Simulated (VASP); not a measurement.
# InP (P6_3mc) in VASP: Born charges and dielectric tensor with LDA

Aim: the Born charges and dielectric tensor of InP with LDA.

Everything below comes from runs of VASP 6.6.1. Logs are shortened: lines on timing, memory, paths and dates and some standing lists are left out, and cuts for length are marked.

## Step 1: The structure

The structure is hexagonal, space group P6_3mc (No. 186). Conventional cell: a = 4.112 Å, b = 4.112 Å, c = 6.755 Å, α = 90.00°, β = 90.00°, γ = 120.00°. In (site symmetry 3m) has 4 P at 2.52 to 2.53 Å as nearest neighbours. P (site symmetry 3m) is surrounded by 4 In at 2.52 to 2.53 Å.

Measurements of this composition are mostly on another form, of space group No. 216.

## Step 2: Born charges and dielectric tensor, LDA

Contents of INCAR:

```
ALGO     = Normal         # electronic algorithm
EDIFF    = 1E-8           # SCF threshold, eV
ENCUT    = 350            # plane-wave cutoff, eV
GGA      = CA             # functional
IBRION   = 8              # ionic algorithm
ISIF     = 2              # what is computed and relaxed
ISMEAR   = 0              # smearing method
LASPH    = T              # aspherical terms in the spheres
LCHARG   = F              # write CHGCAR
LEPSILON = T              # dielectric tensor by DFPT
LREAL    = F              # projectors in reciprocal space
LWAVE    = F              # write WAVECAR
NELM     = 100            # most SCF steps
NSW      = 1              # ionic steps
PREC     = Accurate       # precision mode
SIGMA    = 0.02           # smearing width, eV
```

Contents of KPOINTS:

```
k-points
0
Gamma
  12 12 6
```

Contents of POSCAR:

```
InP
1.0
    4.1123400000      0.0000000000      0.0000000000
   -2.0561700000      3.5613900000      0.0000000000
    0.0000000000      0.0000000000      6.7552500000
In P
2 2
Direct
    0.6666700000      0.3333300000      0.5002900000
    0.3333300000      0.6666700000      0.0002900000
    0.6666700000      0.3333300000      0.8747100000
    0.3333300000      0.6666700000      0.3747100000
```

Potentials or basis: VASP PAW LDA potentials, release 64 (In_d, P).

Run with:

```console
$ cat potpaw_LDA.64/In_d/POTCAR potpaw_LDA.64/P/POTCAR > POTCAR
$ mpirun -np 1 vasp_std > vasp.out
```

OUTCAR:

```text
EDIFF = 1E-8
   ENCUT = 350
   GGA = CA
   IBRION = 8
   ISIF = 2
   ISMEAR = 0
   LASPH = T
   LEPSILON = T
   LREAL = F
   NELM = 100
   NSW = 1
   PREC = Accurate

 ion  position               nearest neighbor table
   1  0.667  0.333  0.500-   4 2.52   4 2.52   4 2.52   3 2.53
   2  0.333  0.667  0.000-   3 2.52   3 2.52   3 2.52   4 2.53
   3  0.667  0.333  0.875-   2 2.52   2 2.52   2 2.52   1 2.53
   4  0.333  0.667  0.375-   1 2.52   1 2.52   1 2.52   2 2.53

  LATTYP: Found a hexagonal cell.
 ALAT       =     4.1123400000
 C/A-ratio  =     1.6426778914

  Lattice vectors:

 A1 = (   4.1123400000,   0.0000000000,   0.0000000000)
 A2 = (  -2.0561700000,   3.5613900000,   0.0000000000)
 A3 = (   0.0000000000,   0.0000000000,   6.7552500000)

Analysis of symmetry for initial positions (statically):
=====================================================================
 Subroutine PRICEL returns:
 Original cell was already a primitive cell.

 Routine SETGRP: Setting up the symmetry group for a
 hexagonal supercell.

 Subroutine GETGRP returns: Found  4 space group operations
 (whereof  2 operations were pure point group operations)
 out of a pool of 24 trial point group operations.

The static configuration has the point symmetry C_1h.
 The point group associated with its full space group is C_2v.

Analysis of symmetry for dynamics (positions and initial velocities):
=====================================================================
 Subroutine PRICEL returns:
 Original cell was already a primitive cell.

 Routine SETGRP: Setting up the symmetry group for a
 hexagonal supercell.

 Subroutine GETGRP returns: Found  4 space group operations
 (whereof  2 operations were pure point group operations)
 out of a pool of 24 trial point group operations.

The dynamic configuration has the point symmetry C_1h.
 The point group associated with its full space group is C_2v.

 Subroutine INISYM returns: Found  4 space group operations
 (whereof  2 operations are pure point group operations),
 and found     1 'primitive' translations

----------------------------------------------------------------------------------------

                                     Primitive cell

  volume of cell :      98.9350

  direct lattice vectors                    reciprocal lattice vectors
     4.112340000  0.000000000  0.000000000     0.243170555  0.140394621  0.000000000
    -2.056170000  3.561390000  0.000000000     0.000000000  0.280789242  0.000000000
     0.000000000  0.000000000  6.755250000     0.000000000  0.000000000  0.148033011

  length of vectors
     4.112340000  4.112339213  6.755250000     0.280789189  0.280789242  0.148033011

  position of ions in fractional coordinates (direct lattice)
     0.666670000  0.333330000  0.500290000
     0.333330000  0.666670000  0.000290000
     0.666670000  0.333330000  0.874710000
     0.333330000  0.666670000  0.374710000

  ion indices of the primitive-cell ions
   primitive index   ion index
                 1           1
                 2           2
                 3           3
                 4           4

----------------------------------------------------------------------------------------

 KPOINTS: k-points

Automatic generation of k-mesh.
 Grid dimensions read from file:
 generate k-points for:   12   12    6

 Generating k-lattice:

  Cartesian coordinates                     Fractional coordinates (reciprocal lattice)
     0.020264213  0.011699552  0.000000000     0.083333333  0.000000000  0.000000000
[... 761 lines left out ...]

------------------------ aborting loop because EDIFF is reached ----------------------------------------

--------------------------------------- Ionic step        3  -------------------------------------------

------------------------ aborting loop because EDIFF is reached ----------------------------------------

 PIEZOELECTRIC TENSOR FIELD DIRECTION 3  (e Angst)
 -----------------------------------------------------------------------------
     2.58615 -0.00005  0.00000           (  0.04745  0.00000  0.00000)
    -0.00005  2.58609  0.00000           (  0.00000  0.04745  0.00000)
     0.00000  0.00000 -5.57456           (  0.00000  0.00000 -0.09361)

 PIEZOELECTRIC TENSOR FIELD DIRECTION 3  (C/m^2)
 -----------------------------------------------------------------------------
     0.41881 -0.00001  0.00000
    -0.00001  0.41880  0.00000
     0.00000  0.00000 -0.90276

[... ionic steps 4 to 9 ...]

--------------------------------------- Ionic step       10  -------------------------------------------

------------------------ aborting loop because EDIFF is reached ----------------------------------------

[... ionic steps 11 to 11 ...]

--------------------------------------- Ionic step       12  -------------------------------------------

 Free energy of the ion-electron system (eV)
  ---------------------------------------------------
  ---------------------------------------------------
  free energy    TOTEN  =        -0.05864444 eV

  energy without entropy =       -0.05864444

------------------------ aborting loop because EDIFF is reached ----------------------------------------

 INTERNAL STRAIN TENSOR  FOR ION    3  DIRECTION 3   (eV/Angst):
 -----------------------------------------------------------------------------
     4.98484  0.02744 -0.04732
     0.02744  5.01653  0.02732
     0.06117 -0.03532 -9.16325

 MACROSCOPIC STATIC DIELECTRIC TENSOR (including local field effects in DFT)
 ------------------------------------------------------
          11.689412    -0.000094     0.000000
          -0.000094    11.689298     0.000000
           0.000000     0.000000    11.724698
 ------------------------------------------------------

 PIEZOELECTRIC TENSOR (including local field effects)  for field in x, y, z        (e  Angst)
          XX          YY          ZZ          XY          YZ          ZX
  --------------------------------------------------------------------------------
  x     0.00000     0.00000     0.00000     0.00000    -0.00003     2.69283
  y     0.00000     0.00000     0.00000     0.00000     2.69279    -0.00003
  z     2.58615     2.58609    -5.57456    -0.00005     0.00000     0.00000

 PIEZOELECTRIC TENSOR (including local field effects)  for field in x, y, z        (C/m^2)
          XX          YY          ZZ          XY          YZ          ZX
  --------------------------------------------------------------------------------
  x     0.00000     0.00000     0.00000     0.00000    -0.00001     0.43608
  y     0.00000     0.00000     0.00000     0.00000     0.43608    -0.00001
  z     0.41881     0.41880    -0.90276    -0.00001     0.00000     0.00000

 BORN EFFECTIVE CHARGES (including local field effects) (in |e|, cummulative output)
 ---------------------------------------------------------------------------------
 ion    1
    1     2.32233    -0.00001    -0.00001
    2    -0.00001     2.32232     0.00001
    3     0.00003    -0.00002     2.54057
 ion    2
    1     2.32233    -0.00001     0.00001
    2    -0.00001     2.32232    -0.00001
    3    -0.00003     0.00002     2.54057
 ion    3
    1    -2.32233     0.00001     0.00001
    2     0.00001    -2.32232    -0.00001
    3     0.00003    -0.00002    -2.54057
 ion    4
    1    -2.32233     0.00001    -0.00001
    2     0.00001    -2.32232     0.00001
    3    -0.00003     0.00002    -2.54057

 INTERNAL STRAIN TENSOR FOR ION    4 for displacements in x,y,z  (eV/Angst):
          X           Y           Z          XY          YZ          ZX
  --------------------------------------------------------------------------------
  x    -0.00337    -0.00007     0.00106    -7.63276     0.02449     5.30794
  y    -7.85539     7.85737    -0.00061     0.38238     4.93372    -0.01325
  z     4.98484     5.01653    -9.16325     0.02744     0.03532     0.04732

 SECOND DERIVATIVES (NOT SYMMETRIZED)
 ------------------------------------
               1X          1Y          1Z          2X          2Y          2Z          3X          3Y          3Z          4X          4Y          4Z
  1X    -8.211477   -0.001029    0.000605   -0.221955    0.000516   -0.000064    0.413862   -0.000436    0.000496    8.019570    0.000949   -0.001037
  1Y    -0.001029   -8.212661   -0.000349    0.000516   -0.221359    0.000037   -0.000436    0.413358   -0.000286    0.000949    8.020662    0.000599
  1Z    -0.000049    0.000028  -10.115462   -0.000241    0.000139    1.970271    0.000239   -0.000138    5.349045    0.000051   -0.000030    2.796145
  2X    -0.221955    0.000516    0.000064   -8.211477   -0.001029   -0.000605    8.019570    0.000949    0.001037    0.413862   -0.000436   -0.000496
  2Y     0.000516   -0.221359   -0.000037   -0.001029   -8.212661    0.000349    0.000949    8.020662   -0.000599   -0.000436    0.413358    0.000286
  2Z     0.000241   -0.000139    1.970271    0.000049   -0.000028  -10.115462   -0.000051    0.000030    2.796145   -0.000239    0.000138    5.349045
  3X     0.398018   -0.000555   -0.000075    8.002250    0.001208    0.000585   -8.573241   -0.001698   -0.001001    0.172973    0.001044    0.000491
  3Y    -0.000555    0.397377    0.000043    0.001208    8.003641   -0.000338   -0.001698   -8.575197    0.000578    0.001044    0.174179   -0.000284
  3Z     0.000268   -0.000155    5.304695    0.000904   -0.000522    2.795898   -0.001022    0.000590  -10.334460   -0.000150    0.000086    2.233868
  4X     8.002250    0.001208   -0.000585    0.398018   -0.000555    0.000075    0.172973    0.001044   -0.000491   -8.573241   -0.001698    0.001001
  4Y     0.001208    8.003641    0.000338   -0.000555    0.397377   -0.000043    0.001044    0.174179    0.000284   -0.001698   -8.575197   -0.000578
  4Z    -0.000904    0.000522    2.795898   -0.000268    0.000155    5.304695    0.000150   -0.000086    2.233868    0.001022   -0.000590  -10.334460

 Eigenvectors and eigenvalues of the dynamical matrix
 ----------------------------------------------------

   1 f  =   10.030301 THz    63.022242 2PiTHz  334.574840 cm-1    41.481975 meV
             X         Y         Z           dx          dy          dz
      2.056191  1.187118  3.379584     0.000233   -0.000134    0.097016
     -0.000021  2.374272  0.001959     0.000233   -0.000134   -0.097016
      2.056191  1.187118  5.908885    -0.000446    0.000258   -0.700420
     -0.000021  2.374272  2.531260    -0.000446    0.000258    0.700420
[... 71 lines left out ...]
  12 f/i=    0.010140 THz     0.063712 2PiTHz    0.338235 cm-1     0.041936 meV
             X         Y         Z           dx          dy          dz
      2.056191  1.187118  3.379584     0.000035   -0.000020    0.627148
     -0.000021  2.374272  0.001959    -0.000035    0.000020    0.627148
      2.056191  1.187118  5.908885    -0.000029    0.000016    0.326628
     -0.000021  2.374272  2.531260     0.000029   -0.000016    0.326628

--------------------------------------------------------------------------------------------------------

 MACROSCOPIC STATIC DIELECTRIC TENSOR IONIC CONTRIBUTION
 ------------------------------------------------------
           2.343914    -0.000174    -0.000000
          -0.000174     2.343712    -0.000000
          -0.000000    -0.000000     2.906661
 ------------------------------------------------------

 ELASTIC MODULI CONTR FROM IONIC RELAXATION (kBar)
 Direction    XX          YY          ZZ          XY          YZ          ZX
 --------------------------------------------------------------------------------
 XX        -328.8013    130.3684    181.7628     10.3123      0.0000     -0.0000
 YY         130.3684   -329.0012    181.8770    -10.4857     -0.0000      0.0000
 ZZ         181.7628    181.8770   -333.0277      0.0990     -0.0000     -0.0000
 XY          10.3123    -10.4857      0.0990   -219.2702     -0.0000      0.0000
 YZ           0.0000     -0.0000     -0.0000     -0.0000    -92.7277     -0.3683
 ZX          -0.0000      0.0000     -0.0000      0.0000     -0.3683   -108.1548
 --------------------------------------------------------------------------------

 PIEZOELECTRIC TENSOR IONIC CONTR  for field in x, y, z        (C/m^2)
          XX          YY          ZZ          XY          YZ          ZX
  --------------------------------------------------------------------------------
  x    -0.00000     0.00000    -0.00000     0.00000    -0.00280    -0.47375
  y     0.00000    -0.00000    -0.00000    -0.00000    -0.43863     0.00135
  z    -0.50536    -0.50553     0.92578    -0.00015     0.00000     0.00000
```

Run time: 73 min. Hardware: 1 thread of AMD EPYC 9R45 (Zen 5), shared host; peak memory 1.1 GiB.

What came out:

| Quantity | Value |
| --- | --- |
| Band gap on the k mesh | 0.67 eV, direct |
| Electronic dielectric tensor (diagonal) | 11.69, 11.69, 11.72 |
| Born charges (mean of the diagonal) | In +2.40; P -2.40 e |
| Highest phonon frequency at Γ, LO-TO splitting left out | 335 cm⁻¹ |

Phonon frequencies in cm⁻¹ (negative: imaginary):
```csv
q point,frequencies
"(0.000, 0.000, 0.000)",0 0 0 52 52 164 301 305 305 306 306 335
```

Electronic dielectric tensor:
```
11.69  0.00  0.00
 0.00 11.69  0.00
 0.00  0.00 11.72
```

Born effective charge tensors (e):
atom 1, In
```
2.32 0.00 0.00
0.00 2.32 0.00
0.00 0.00 2.54
```
atom 2, In
```
2.32 0.00 0.00
0.00 2.32 0.00
0.00 0.00 2.54
```
atom 3, P
```
-2.32  0.00  0.00
 0.00 -2.32  0.00
 0.00  0.00 -2.54
```
atom 4, P
```
-2.32  0.00  0.00
 0.00 -2.32  0.00
 0.00  0.00 -2.54
```

Caveat: the gap is small at this level, which inflates the dielectric constant; spin-orbit coupling is left out, which moves the levels of the heavy elements.
